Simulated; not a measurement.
The system is S.

```
S
1.0
     5.40900    3.12289    1.42667
    -5.40900    3.12289    1.42667
     0.00000   -6.24578    1.42667
S
6
Direct
  0.85170 0.08270 0.74910
  0.08270 0.74910 0.85170
  0.74910 0.85170 0.08270
  0.14830 0.91730 0.25090
  0.91730 0.25090 0.14830
  0.25090 0.14830 0.91730
```

This isn't the form of S at room conditions, which is orthorhombic, of S8 rings.

```yaml
Program: an electronic-structure code
Task: relaxation of cell and atoms
Functional: PBEsol
Dispersion: D3(BJ)-ATM
Potentials_or_basis: built-in PAW
Cutoff: "420 eV (not typed: the program's choice for these potentials)"
k_mesh: 7 × 7 × 7
Occupations: fermi-dirac, width 0.05 eV
Spin: no spin polarisation
```

At the start: volume 24.10 Å³/atom.

Question: How do energy, volume and symmetry change on relaxing?

Answer: It ends after 8 steps and the volume is 20.08 Å³/atom (-16.7 %); space group R-3 (No. 148, to 0.05 Å).

Step by step:
```csv
step,energy change (eV),largest force (eV/Å),volume (Å³)
1,0.0000,0.3088,144.59
2,-0.1652,0.3080,126.17
3,-0.1946,0.0824,119.54
4,-0.1958,0.1163,122.00
5,-0.1989,0.0188,120.70
6,-0.1990,0.0072,120.81
7,-0.1991,0.0013,120.49
8,-0.1983,0.0011,120.49
```

Final structure:
```
CELL_PARAMETERS angstrom
5.12131 2.95679 1.32619
-5.12131 2.95679 1.32619
0.00000 -5.91358 1.32619
ATOMIC_POSITIONS crystal
S 0.84294 0.08635 0.72950
S 0.08635 0.72950 0.84294
S 0.72950 0.84294 0.08635
S 0.15706 0.91365 0.27050
S 0.91365 0.27050 0.15706
S 0.27050 0.15706 0.91365
```

Caveat: the volume moved by over 15 %; the plane-wave basis is chosen anew once the cell has moved, so the energies of steps on either side of that aren't comparable; the PAW data sets come from PBE, with cores solved anew for the run's functional, which leaves a small shift of forces and pressure.

The run behind this (6 atoms in its input) needed 47 s of wall time on 2 threads of Arm Neoverse V1, with a peak memory of 0.51 GiB. Command: `dft run input.yaml --threads 2 --pin off --max-ram 5632MiB --backend cpu --events-out ev --progress --plain --runs-dir out`. The host was shared, so the time is rough. The program was a development build.
